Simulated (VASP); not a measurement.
The system is ScPt.

```
Sc Pt
1.0
     3.27000    0.00000    0.00000
     0.00000    3.27000    0.00000
     0.00000    0.00000    3.27000
Sc Pt
1 1
Direct
  0.50000 0.50000 0.50000
  0.00000 0.00000 0.00000
```

- Program: VASP 6.6.1
- Task: relaxation of cell and atoms
- Functional: PBE
- Potentials or basis: VASP PAW PBE potentials, release 64 (Sc_sv, Pt)
- Cutoff: 600 eV
- k mesh: 14 × 14 × 14
- Occupations: gaussian, width 0.1 eV
- Spin: no spin polarisation

At the start: pressure 4.7 GPa; volume 17.48 Å³/atom.

How do energy, volume and symmetry change on relaxing?

Over 3 steps the energy falls by 8.1 meV/atom and the volume is 18.05 Å³/atom (+3.3 %); space group Pm-3m (No. 221, to 0.05 Å).

The path:
```csv
step,energy change (eV),largest force (eV/Å),pressure (GPa),volume (Å³)
1,0.0000,0.0000,4.70,34.97
2,0.0099,0.0000,-5.25,37.62
3,-0.0161,0.0000,-0.03,36.10
```

Final structure:
```xyz
2
Lattice="3.3051 0.0000 0.0000 0.0000 3.3051 0.0000 0.0000 0.0000 3.3051" Properties=species:S:1:pos:R:3 pbc="T T T"
Sc    1.6526    1.6526    1.6526
Pt    0.0000    0.0000    0.0000
```

The PBE cell relaxation behind this (2 atoms in its input) needed 2.1 min of wall time on one MPI rank of Intel Xeon Platinum 8488C (Sapphire Rapids). The command was `mpirun -np 1 vasp_std > vasp.out`. The host was shared with other jobs.
